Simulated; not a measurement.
## Response of CuPd to small distortions

```xyz
2
Lattice="2.9880 0.0000 0.0000 0.0000 2.9880 0.0000 0.0000 0.0000 2.9880" Properties=species:S:1:pos:R:3 pbc="T T T"
Cu    0.0000    0.0000    0.0000
Pd    1.4940    1.4940    1.4940
```

Atoms are numbered in the order listed.

The cell is COD entry 9008813, as deposited and not checked against the literature; nothing was relaxed.

Spin polarisation is left out, and whether a magnetic state lies lower isn't shown here.

Computed with DFT, PBE, all-electron LAPW, scalar-relativistic.

Settings: a Γ-centred 14×14×14 k mesh, Fermi–Dirac smearing of 0.05 eV, basis error target 0.25 meV/atom, no spin polarisation.

The unchanged cell is at 4.34 GPa.

In a metal, stresses and small energies carry noise from the k mesh.

x, y and z are the Cartesian axes of the cell as listed; fractional coordinates follow a strain, and an engineering shear is twice the off-diagonal strain component.

Q: With this change (z strained by -3 % at fixed volume), what becomes of the energy and stress?

A: Energy change +2 meV/atom; stress change (xx, yy, zz, yz, xz, xy) -0.52, -0.52, 1.29, 0.00, 0.00, 0.00 GPa, compression positive.

Q: With this change (z strained by +1 % at fixed volume), what becomes of the energy and stress?

A: Energy change under 1 meV/atom; stress change (xx, yy, zz, yz, xz, xy) 0.16, 0.16, -0.31, 0.00, 0.00, 0.00 GPa, compression positive.

With atom 1 (Cu) moved by (0.0000, 0.0000, 0.0500) Å: energy change +4 meV/atom; stress change (xx, yy, zz, yz, xz, xy) 0.26, 0.26, 0.04, 0.00, 0.00, 0.00 GPa, compression positive; change of the force on Cu1 (0.000, 0.000, -0.345) eV/Å.

Q: What force constant does this one finite step give for Cu1 along its displacement (all its periodic images move with it)?

A: k = −ΔF·u/|u|² = 6.91 eV/Å², so the force pulls the atom back.

Time and hardware: 4 timed runs behind this (inputs of 2 atoms) needed 60 s to 3.3 min of wall time each, on one thread of Arm Neoverse V1 (where recorded). Launch command of the longest: `dft run input.yaml --threads 1 --pin off --max-ram 2048MiB --backend cpu --events-out ev --progress --plain --runs-dir out`. Some hosts were shared, and the program was a development build.
